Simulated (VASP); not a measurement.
Set up this calculation in VASP 6.6.1, as the native input.

| Quantity | Value |
| --- | --- |
| Task | band structure |
| Functional | RPBE |
| Potentials or basis | VASP PAW PBE potentials, release 64 (O, Li_sv) |
| Cutoff | 520 eV |
| k mesh | 10 × 10 × 12 |
| Occupations | fermi-dirac, width 0.05 eV |
| Spin | no spin polarisation |
| Further INCAR settings | ALGO = Fast; EDIFF = 1e-07; NBANDS = 12 |

Crystal: LiO.

```xyz
2
Lattice="2.6716 0.0000 0.0000 0.0000 2.6716 0.0000 0.0000 0.0000 2.1319" Properties=species:S:1:pos:R:3 pbc="T T T"
O     1.3358    1.3358    1.0659
Li    0.0000    0.0000    0.0000
```

The cell comes from a database or a generator and needn't be the stable form of this composition.

These files were run (other wordings do the same):

POSCAR

```
LiO
1.0
    2.6716060000      0.0000000000      0.0000000000
    0.0000000000      2.6716060000      0.0000000000
    0.0000000000      0.0000000000      2.1318820000
O Li
1 1
Direct
    0.5000000000      0.5000000000      0.5000000000
    0.0000000000      0.0000000000      0.0000000000
```

INCAR.step1

```
ALGO     = Fast           # electronic algorithm
EDIFF    = 1E-7           # SCF threshold, eV
ENCUT    = 520            # plane-wave cutoff, eV
GGA      = RP             # functional
ISIF     = 2              # what is computed and relaxed
ISMEAR   = -1             # smearing method
LASPH    = T              # aspherical terms in the spheres
LCHARG   = T              # write CHGCAR
LREAL    = F              # projectors in reciprocal space
LWAVE    = F              # write WAVECAR
NBANDS   = 12             # bands
NELM     = 80             # most SCF steps
PREC     = Accurate       # precision mode
SIGMA    = 0.05           # smearing width, eV
```

KPOINTS.step1

```
k-points
0
Gamma
  10 10 12
```

INCAR.step2

```
ALGO     = Fast           # electronic algorithm
EDIFF    = 1E-7           # SCF threshold, eV
ENCUT    = 520            # plane-wave cutoff, eV
GGA      = RP             # functional
ICHARG   = 11             # starting density
ISIF     = 2              # what is computed and relaxed
ISMEAR   = 0              # smearing method
LASPH    = T              # aspherical terms in the spheres
LCHARG   = F              # write CHGCAR
LREAL    = F              # projectors in reciprocal space
LWAVE    = F              # write WAVECAR
NBANDS   = 12             # bands
NELM     = 80             # most SCF steps
PREC     = Accurate       # precision mode
SIGMA    = 0.05           # smearing width, eV
```

KPOINTS.step2

```
path GXMGZRAZ,XR,MA
15
line-mode
reciprocal
 0.0000000000  0.0000000000  0.0000000000  G
 0.0000000000  0.5000000000  0.0000000000  X

 0.0000000000  0.5000000000  0.0000000000  X
 0.5000000000  0.5000000000  0.0000000000  M

 0.5000000000  0.5000000000  0.0000000000  M
 0.0000000000  0.0000000000  0.0000000000  G

 0.0000000000  0.0000000000  0.0000000000  G
 0.0000000000  0.0000000000  0.5000000000  Z

 0.0000000000  0.0000000000  0.5000000000  Z
 0.0000000000  0.5000000000  0.5000000000  R

 0.0000000000  0.5000000000  0.5000000000  R
 0.5000000000  0.5000000000  0.5000000000  A

 0.5000000000  0.5000000000  0.5000000000  A
 0.0000000000  0.0000000000  0.5000000000  Z

 0.0000000000  0.5000000000  0.0000000000  X
 0.0000000000  0.5000000000  0.5000000000  R

 0.5000000000  0.5000000000  0.0000000000  M
 0.5000000000  0.5000000000  0.5000000000  A
```

Potentials or basis: VASP PAW PBE potentials, release 64 (O, Li_sv).

Launch:

```bash
$ cat potpaw_PBE.64/O/POTCAR potpaw_PBE.64/Li_sv/POTCAR > POTCAR
$ cp INCAR.step1 INCAR
$ cp KPOINTS.step1 KPOINTS
$ mpirun -np 1 vasp_std > vasp.out
$ cp INCAR.step2 INCAR
$ cp KPOINTS.step2 KPOINTS
$ mpirun -np 1 vasp_std > vasp.out
```

Results of the run:

| Property | Result |
| --- | --- |
| Band gap along the path | none (metal or under the smearing width) |

Caveat: the log is that of the step along the path at fixed density, whose energy, stress, charges and moments have no meaning; an odd number of electrons without spin polarisation forces a metal; a magnetic or distorted state may lie lower.

Wall time 15 s on 1 thread of Intel(R) Xeon(R) 6975P-C (Granite Rapids), with other jobs on the host, peak memory 0.13 GiB.
